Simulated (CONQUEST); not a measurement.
**CaCl2 (Hydrophilite) under changes of volume**

One of the cells (28.086 Å³/atom); the others are scaled copies at fixed shape and fractional positions:

```
Ca Cl
1.0
     4.20000    0.00000    0.00000
     0.00000    6.24000    0.00000
     0.00000    0.00000    6.43000
Ca Cl
2 4
Direct
  0.50000 0.50000 0.50000
  0.00000 0.00000 0.00000
  0.50000 0.22500 0.82500
  0.50000 0.77500 0.17500
  0.00000 0.72500 0.67500
  0.00000 0.27500 0.32500
```

- Program: CONQUEST 1.3
- Functional: PBE
- Potentials or basis: PseudoDojo NC PBE, DZP, grid of 40 × 60 × 60 points
- k mesh: 6 × 5 × 4
- Occupations: fermi-dirac, width 0.05 eV
- Spin: no spin polarisation

```tsv
volume (Å³/atom)	energy over the lowest point (meV/atom)	pressure (GPa)	gap on the mesh (eV)	largest force (eV/Å)
26.401	24.68	3.6	5.24	0.190
26.963	13.86	2.6	5.23	0.198
27.525	6.34	1.7	5.21	0.201
28.086	1.86	0.9	5.20	0.204
28.648	0.00	0.2	5.18	0.199
29.210	?	?	?	?
29.771	3.20	-1.0	5.14	0.219
```

Problem. What does the run at 29.210 Å³/atom give?

Solution. Energy over the lowest point 0.51 meV/atom; pressure -0.5 GPa; gap on the mesh 5.16 eV; largest force 0.226 eV/Å.

Worked out: A Birch-Murnaghan fit of order 3 (a polynomial in V^(-2/3)) to the other rows has its minimum at 28.79 Å³/atom with B0 = V·E''(V) = 34 GPa and B' = 4.7 at fixed shape and positions, which overstates the stiffness. It gives 0.54 meV/atom at 29.210 Å³/atom, against the run's 0.51, and -dE/dV = -0.5 GPa, against -0.5. A straight line through the other rows of the gap, of slope -0.833 eV per unit of ln V (its deformation potential), gives 5.16 eV, against the run's 5.16.

Energies are extrapolated to zero smearing.

Caveats: an odd mesh through Γ misses points on the zone boundary, where band edges often lie; the basis of atomic orbitals isn't converged, which shifts pressures, moduli and gaps.

Run times: 7 timed runs behind this (PBE equation of state) needed 76 to 99 s of wall time each (median 81 s), on one thread of Intel Xeon Platinum 8259CL (Skylake/Cascade Lake). Launch command: `OMP_NUM_THREADS=1 Conquest`. The hosts were shared with other jobs, which can slow a run.
